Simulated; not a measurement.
Runs of the program on Mo2C. It takes space group P-3m1 (No. 164, trigonal). Conventional cell: a = 3.056 Å, b = 3.056 Å, c = 4.639 Å, α = 90.00°, β = 90.00°, γ = 120.00°. Around Mo (site symmetry 3m) lie 3 C at 2.11 Å. Around C (site symmetry -3m) lie 6 Mo at 2.11 Å. The cell comes from a database or a generator and needn't be the stable form of this composition.

```tsv
task	level	potentials or basis	k mesh	cutoff (eV)	smearing	basis error allowed	mesh quality	gap on the mesh (eV)	pressure (GPa)	V0 of scaled cells (Å³/atom)	B0 (GPa)	largest force (eV/Å)
band structure	PBEsol	all-electron LAPW, inner shells corrected to Dirac's equation	10 × 10 × 6	303	fermi-dirac 0.05 eV	0.002 eV/atom	not flagged	-	-5.8	-	-	0.12
equation of state	PBEsol	all-electron LAPW, scalar-relativistic	10 × 10 × 6	-	fermi-dirac 0.05 eV	0.001 eV/atom	not flagged	-	-	12.27	320	-
equation of state	LDA	all-electron LAPW, scalar-relativistic	10 × 10 × 6	-	fermi-dirac 0.05 eV	0.002 eV/atom	not flagged	-	-	(c)	333	-
phonons	PBEsol	all-electron LAPW, scalar-relativistic	10 × 10 × 6	321	fermi-dirac 0.05 eV	0.002 eV/atom	not flagged	none	-	-	-	0.12
density of states	PBEsol	all-electron PAW datasets made for the crystal	10 × 10 × 6	360	fermi-dirac 0.05 eV	-	not flagged	none	-5.8	-	-	0.12
band structure	PBEsol	all-electron LAPW, non-relativistic	10 × 10 × 6	304	fermi-dirac 0.05 eV	0.002 eV/atom	not flagged	-	(b)	-	-	(a)
single point	PBEsol	all-electron LAPW, scalar-relativistic	10 × 10 × 6	328	fermi-dirac 0.05 eV	0.001 eV/atom	not flagged	none	-5.8	-	-	0.12
band structure	LDA	all-electron LAPW, scalar-relativistic	10 × 10 × 6	303	fermi-dirac 0.05 eV	0.002 eV/atom	not flagged	-	-10.5	-	-	0.23
band structure	PBEsol	all-electron LAPW, scalar-relativistic	10 × 10 × 6	303	fermi-dirac 0.05 eV	0.002 eV/atom	not flagged	-	-5.8	-	-	0.12
single point	PBEsol	all-electron LAPW, scalar-relativistic	6 × 6 × 4	303	fermi-dirac 0.03 eV	0.002 eV/atom	coarse	none	-6.0	-	-	0.23
```

Alike in all rows: no spin polarisation; cell as given.

Question: Estimate the missing entries.

Answer: (a) 0.11; (b) -1.6; (c) 12.09.

Caveats: some runs use coarse meshes; the cell was scaled at fixed shape and fractional positions, which overstates the stiffness of a crystal with free parameters, most of all of layers and chains (some runs); a metal's response needs a denser mesh (some runs); the program listed the state as in doubt (some runs); the program warned that the printed levels may be off, so bands, gaps and densities of states are rough (some runs); relativity is left out, which matters for the heavier elements (some runs); the k mesh is thin for a metal, which can move the energy by tens of meV per atom (some runs).

A k mesh can miss the band edges, and the runs leave out spin-orbit coupling on Mo.

A gap of «none» marks a metal or a gap under the smearing width.

Not every run made on this cell is shown here.

Time and hardware: 10 timed runs behind this needed 6.2 s to 3.6 min of wall time each (median 40 s), on 2 threads of various AMD EPYC and Arm Neoverse processors. For example: PBEsol single point (2 runs, 3 atoms), 6.2 to 24 s each; LDA band structure (3 atoms), 18 s; PBEsol band structure (3 runs, 3 atoms), 18 to 58 s each; LDA equation of state (3 atoms), 1.7 min; PBEsol equation of state (3 atoms), 2.7 min; PBEsol phonon run, 3.6 min. Launch command of the longest: `dft run input.yaml --threads 2 --pin off --max-ram 8192MiB --backend cpu --events-out ev --progress --plain --runs-dir out`. This isn't a like-for-like benchmark. The hosts were shared with other jobs. The program was a development build.
